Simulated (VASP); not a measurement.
# ZrH2: single point with PBE

ZrH2:

```xyz
3
Lattice="0.0000 2.4032 2.4032 2.4032 0.0000 2.4032 2.4032 2.4032 0.0000" Properties=species:S:1:pos:R:3 pbc="T T T"
Zr    0.0000    0.0000    0.0000
H     1.2016    1.2016    1.2016
H     3.6047    3.6047    3.6047
```

The cell isn't the ideal one: Nb -> Zr on all its sites, cell and atoms relaxed.

```
Program             : VASP 6.6.1
Task                : single point
Functional          : PBE
Potentials or basis : VASP PAW PBE potentials, release 64 (Zr_sv, H)
Cutoff              : 520 eV
k mesh              : 8 × 8 × 8
Occupations         : gaussian, width 0.1 eV
Spin                : no spin polarisation
```

* Pressure: 0.1 GPa
* Band gap on the k mesh: none (metal or under the smearing width)

Levels at points of the mesh, in eV from the Fermi level:
```csv
k point,band 4,band 5,band 6,band 7,band 8,band 9,band 10,band 11
"(0.00, 0.00, 0.00)",-27.09,-9.70,-1.49,-0.36,-0.36,-0.36,2.21,2.21
"(0.50, 0.00, 0.00)",-27.17,-7.52,-4.58,-0.25,-0.25,3.56,3.56,4.56
"(0.50, 0.50, 0.00)",-27.31,-6.65,-4.68,-3.41,3.73,3.81,3.81,6.66
```

It took 15 s on 1 thread of Intel(R) Xeon(R) Platinum 8559C (Emerald Rapids), on a shared host, peak memory 0.15 GiB.
